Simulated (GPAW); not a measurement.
Runs of GPAW 26.7.0 on CsGeBr3. The structure is trigonal, space group R3m (No. 160). The conventional cell has a = 7.939 Å, b = 7.939 Å, c = 10.005 Å, α = 90.00°, β = 90.00°, γ = 120.00°. Cs (site symmetry 3m) is surrounded by 12 Br at 3.97 to 4.09 Å. Br (site symmetry m) is surrounded by 1 Ge at 2.55 Å. Ge (site symmetry 3m) has 3 Br at 2.55 Å as nearest neighbours. The cell comes from a database or a generator and needn't be the stable form of this composition.

```tsv
task	level	potentials or basis	smearing	maxiter	convergence	response ecut	response k mesh	response bands	gap on the mesh (eV)	pressure (GPa)	largest force (eV/Å)
single point	PBEsol	PAW data sets generated in the run's folder for this functional, pw	fermi-dirac 0.05 eV	120	default	-	-	-	1.11	-0.6	(a)
dielectric tensor	LDA	the program's PAW data sets (release 1.2.1) made for this functional, pw	fermi-dirac 0.001 eV	150	-	80 eV	9 × 9 × 9	57	1.10	-	-
single point	LDA	the program's PAW data sets (release 1.2.1) made for this functional, pw	fermi-dirac 0.05 eV	120	default	-	-	-	1.10	-1.8	0.03
dielectric tensor	PBEsol	PAW data sets generated in the run's folder for this functional, pw	fermi-dirac 0.001 eV	150	-	80 eV	9 × 9 × 9	57	1.11	-	-
```

Alike in all rows: no spin polarisation; cell as given; k mesh 4 × 4 × 4; cutoff (eV) 450.

**Question.** Estimate the missing entries.

**Answer.** (a) 0.10.

Caveats: spin-orbit coupling is left out, which moves the levels of the heavy elements; the cutoff is short for stress and forces, so pressures can be off by a GPa or more (some runs); the long-wavelength limit can be off by a per cent or two (some runs); an odd mesh through Γ misses points on the zone boundary, where band edges often lie (some runs).

A k mesh can miss the band edges, and the runs leave out spin-orbit coupling on Br, Cs, Ge.

Time and hardware: 4 timed runs behind this (inputs of 5 atoms) needed 27 s to 19 min of wall time each, on one thread of Arm Neoverse V1. For example: LDA single point, 27 s; PBEsol single point, 33 s. The times give a sense of scale, and aren't a controlled comparison. The hosts were shared with other jobs.
